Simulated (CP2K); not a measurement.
Crystal: ZnPt.

```xyz
2
Lattice="2.8640 0.0000 0.0000 0.0000 2.8640 0.0000 0.0000 0.0000 3.5100" Properties=species:S:1:pos:R:3 pbc="T T T"
Pt    0.0000    0.0000    0.0000
Zn    1.4320    1.4320    1.7550
```

Base run:

```yaml
Program: CP2K 2026.2
Functional: vdW-DF2
Potentials_or_basis: POTENTIAL_UZH Pt GTH-PBE-q18, Zn GTH-PBE-q12; TZVP-MOLOPT-PBE-GTH basis
Density_cutoff: 9184 eV
k_mesh: 9 × 9 × 8
Occupations: fermi-dirac, width 0.05 eV
Spin: no spin polarisation
```

Its results: band gap on the k mesh none (metal or under the smearing width); pressure 21.7 GPa.

**Question.** The run is repeated on the same cell with these changes: functional from vdW-DF2 to LDA. What comes out?

**Answer.** Band gap on the k mesh none (metal or under the smearing width); pressure -9.2 GPa.

Caveats: the potentials were made for another functional, which shifts forces and pressure; the basis of atomic orbitals isn't converged, which shifts pressures, moduli and gaps.

Wall time of the runs with 2 atoms in the input: vdW-DF2 single point, 1.9 min; LDA single point, 2.1 min. They ran on one thread of Arm Neoverse V2. Launch command: `OMP_NUM_THREADS=1 cp2k.psmp -i znpt_scf.inp -o znpt_scf.out`. This isn't a like-for-like benchmark. The hosts were shared, so the times are rough.
